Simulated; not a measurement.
# TiRh: the effect of functional

The system is TiRh.

```
Rh Ti
1.0
     3.11520    0.00000    0.00000
     0.00000    3.11520    0.00000
     0.00000    0.00000    3.11520
Rh Ti
1 1
Direct
  0.00000 0.00000 0.00000
  0.50000 0.50000 0.50000
```

The cell comes from a database or a generator and needn't be the stable form of this composition.

Alike in all runs:

```yaml
Program: an electronic-structure code
Task: band structure
Potentials_or_basis: all-electron LAPW, scalar-relativistic
Basis_error_allowed: 0.001 eV/atom
k_mesh: 9 × 9 × 9
Occupations: fermi-dirac, width 0.05 eV
Spin: no spin polarisation
```

**Question.** One run gave: pressure -4.5 GPa. Which functional did it use?
A. LDA
B. r2SCAN
C. PBEsol

**Answer.** B.

```tsv
functional	cutoff	pressure (GPa)
PBEsol	263 eV (chosen from the basis error)	-8.0
LDA	262 eV (chosen from the basis error)	-13.1
r2SCAN	263 eV (chosen from the basis error)	-4.5
```

Cost: 3 timed runs behind this (inputs of 2 atoms) took 7.4 to 11 s of wall time each, on one thread of Intel Xeon 6975P-C (Granite Rapids) or Intel Xeon at 2.7 GHz. The hosts were shared, so the times are rough. The program was a development build.
